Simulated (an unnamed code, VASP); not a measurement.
MnS in VASP and in the unnamed code

Contents of INCAR:

```
  ALGO = Normal
  EDIFF = 1E-6
  ENCUT = 520
  GGA = PE
  ISIF = 2
  ISMEAR = -1
  LASPH = T
  LCHARG = F
  LREAL = F
  LWAVE = F
  NBANDS = 27
  NELM = 80
  PREC = Accurate
  SIGMA = 0.03
```

The input KPOINTS:

```
k-points
0
Gamma
  6 6 3
```

The input POSCAR:

```
MnS
1.0
    3.9760013000      0.0000000000      0.0000000000
   -1.9880006500      3.4433181300      0.0000000000
    0.0000000000      0.0000000000      6.4320000000
Mn S
2 2
Direct
    0.3333333300      0.6666666700      0.0000000000
    0.6666666700      0.3333333300      0.5000000000
    0.3333333300      0.6666666700      0.3850000000
    0.6666666700      0.3333333300      0.8850000000
```

Input for the unnamed code:

```yaml
crystal:
  lattice:
    - [3.9760013, 0.0, 0.0]
    - [-1.98800065, 3.44331813, 0.0]
    - [0.0, 0.0, 6.432]
  atoms:
    - { symbol: Mn, position: [0.33333333, 0.66666667, 0.0] }
    - { symbol: Mn, position: [0.66666667, 0.33333333, 0.5] }
    - { symbol: S, position: [0.33333333, 0.66666667, 0.385] }
    - { symbol: S, position: [0.66666667, 0.33333333, 0.885] }
hamiltonian:
  xc: pbe
  pseudopotentials: { kind: paw }
basis:
  ecutwfc: 420
kpoints:
  mp_grid: { grid: [6, 6, 3] }
scf:
  occupations: { method: fermi_dirac, width: 0.03 }
  lower_state_search: "off"
output:
  forces: true
  stress: true
```

Alike in both runs: task single point; functional PBE; k mesh 6 × 6 × 3; occupations fermi-dirac, width 0.03 eV; no spin polarisation.

```csv
,VASP,unnamed code
version,VASP 6.6.1,unnamed code
potentials or method,"VASP PAW PBE potentials, release 64 (Mn_pv, S)","PAW, plane waves, scalar-relativistic"
plane-wave cutoff (eV),520,420
valence electrons in the cell,38,42
```

The unnamed code gave:

| Item | Value |
| --- | --- |
| pressure (GPa) | -20.3 |
| largest component of the traceless stress (GPa) | 0.86 |
| rms of the force components (eV/Å) | 0.096 |

**Question.** What did VASP give for the same quantities?

**Answer.** Pressure (GPa): -20.2; largest component of the traceless stress (GPa): 0.83; rms of the force components (eV/Å): 0.095.

Atom by atom the forces differ by 0.001 eV/Å (rms over components). The two sets of potentials don't hold the same shells in valence.

Caveats: so large a pressure means that the cell lies far from this level's equilibrium, or that cutoff or potentials fall short (VASP); the run has no spin polarisation; semilocal functionals often make such compounds metallic where correlation or magnetic order opens a gap, which also shifts bond lengths. Spin polarisation is off, so any magnetic state and its effect on volume and gap are missing.
